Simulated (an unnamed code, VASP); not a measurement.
## LiHF2 in VASP and in the unnamed code

```
F Li H
1.0
     1.43704    0.82967    4.27755
    -1.43704    0.82967    4.27755
     0.00000   -1.65935    4.27755
F Li H
2 1 1
Cartesian
  0.0000 0.0000 7.5289
  0.0000 0.0000 5.3038
  0.0000 0.0000 0.0000
  0.0000 0.0000 6.4163
```

Change from the starting cell: volume scaled by 0.94.

Alike in both runs: task single point; functional PBE; k mesh 11 × 11 × 11; occupations fermi-dirac, width 0.05 eV; no spin polarisation.

```csv
,VASP,unnamed code
version,VASP 6.6.1,unnamed code
potentials or method,"VASP PAW PBE potentials, release 64 (F, Li_sv, H)",unnamed-code PAW
plane-wave cutoff (eV),520,420
valence electrons in the cell,18,18
```

VASP gave:

| Quantity | Value |
| --- | --- |
| gap on the k mesh at the Fermi level (eV) | 8.81 |
| least direct gap on the mesh (eV) | 9.03 |
| rms of the force components (eV/Å) | 0.238 |

Which values does the unnamed code return?

gap on the k mesh at the Fermi level (eV): 8.83; least direct gap on the mesh (eV): 9.05; rms of the force components (eV/Å): 0.212.

Atom by atom the forces differ by 0.026 eV/Å (rms over components). The functional is the same, so the differences come from potentials, cutoffs and numerics.

Caveats: an odd mesh through Γ misses points on the zone boundary, where band edges often lie (VASP); odd divisions of the mesh miss points on the zone boundary, where band edges often lie, so the gap on the mesh can be too wide (unnamed code).

Time and hardware:

- unnamed code: 1.4 s of wall time on 2 threads of an Arm Neoverse V2, started by `dft run input.yaml --threads 2 --pin off --max-ram 5120MiB --backend cpu --events-out ev --progress --plain --runs-dir out`.

Each time is that of a single run on a host shared with other jobs, which can slow it. A time includes anything else that the run computed. The unnamed code was a development build. These times show the scale of the cost.
